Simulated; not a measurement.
A first try at a scan of the Hubbard U of BaTiO3, space group P4mm, using the DFT code, driven from Python.

`plus_u.py`
```python
# -*- coding: utf-8 -*-
"""How the states of BaTiO3 follow the Hubbard U."""

from dataclasses import dataclass

import dft
import numpy as np


@dataclass(frozen=True)
class Settings:
    tolerance: float = 1e-09
    smearing: str = "marzari"


opts = Settings()


def count_gap(report):
    # lowest empty less highest filled band, counting bands; zero where they overlap
    return max(report.get("gap_by_band_count_ev") or 0.0, 0.0)

system = (
    dft.Lattice.of([3.9998, 0.0, 0.0], [0.0, 3.9998, 0.0], [0.0, 0.0, 4.018])
    .atom("Ba", [0.0, 0.0, 0.0])
    .atom("Ti", [0.5, 0.5, 0.49])
    .atom("O", [0.5, 0.5, 0.019])
    .atom("O", [0.5, 0.0, 0.517])
    .atom("O", [0.0, 0.5, 0.517])
)

setup = (
    system.calculation()
    .scf(tolerance=opts.tolerance)
    .basis(38 * dft.Ry)
    .occupations(opts.smearing)
    .kpoints(6)
    .functional(dft.Functional.PBE)
    .band_table()
)
rows = []
for u in [0.0, 1.5, 3.0, 4.5, 6.0]:
    data = setup.hubbard("Ti", "d", u_eff=u).run(threads=1).report
    shell = data["hubbard"]["n_scf"]
    rows.append((u, count_gap(data), sum(shell) / len(shell), data["n_iterations"]))
print("      U_eff eV  gap by band count eV  Ti d occupation (projector)      iterations")
for row in rows:
    print(f"{str(row[0]):>14s}  {row[1]:20.3f}  {row[2]:27.4f}  {row[3]:14d}")
```

Output of `python plus_u.py`:
```text
Traceback (most recent call last):
  File "plus_u.py", line 36, in <module>
    .occupations(opts.smearing)
     ~~~~~~~~~~~^^^^^^^^^^^^^^^
  ...
dft.errors.InputError: .occupations('marzari'): not one of fermi_dirac, gaussian, methfessel_paxton, cold, fixed, tetrahedron, tetrahedron_uncorrected, explicit  [scf.occupations.method]
```
(Library frames cut from the traceback.)

What is wrong, and how is it mended?

The fault: the smearing's name isn't one that the program knows. The change:

```diff
--- before
+++ after
@@ -12,3 +12,3 @@
     tolerance: float = 1e-09
-    smearing: str = "marzari"
+    smearing: str = "Fixed"
```

After the fix:

```console
$ python plus_u.py
      U_eff eV  gap by band count eV  Ti d occupation (projector)      iterations
           0.0                 1.836                       2.3672              11
           1.5                 1.993                       2.3038              11
           3.0                 2.170                       2.2376              11
           4.5                 2.371                       2.1686              11
           6.0                 2.600                       2.0968              11
```

Reading the output:
- No spin polarisation was allowed.
- Semilocal gaps usually lie well under measured ones.
- With fixed filling the reported Fermi level is the top filled level among the k-points of the SCF.
- Of the deposited cell: the entry's cell lengths or inner coordinates differ somewhat from later room-temperature determinations.
- The starting cell is as deposited in a crystallographic database; the results hold for this polymorph, which needn't be the stable one.
- Levels are Kohn-Sham eigenvalues on this mesh, without spin-orbit coupling.
- Shell occupations and the effect of U depend on the projectors; a run with no .spin step is spin-unpolarised, and each U may end in a state that isn't the lowest.
- Run time: 64 s on 1 thread of Arm Neoverse V1, with other jobs on the host, peak memory 0.46 GiB.

(A comment or docstring line of the script was reworded after the run, the code is as it ran.)
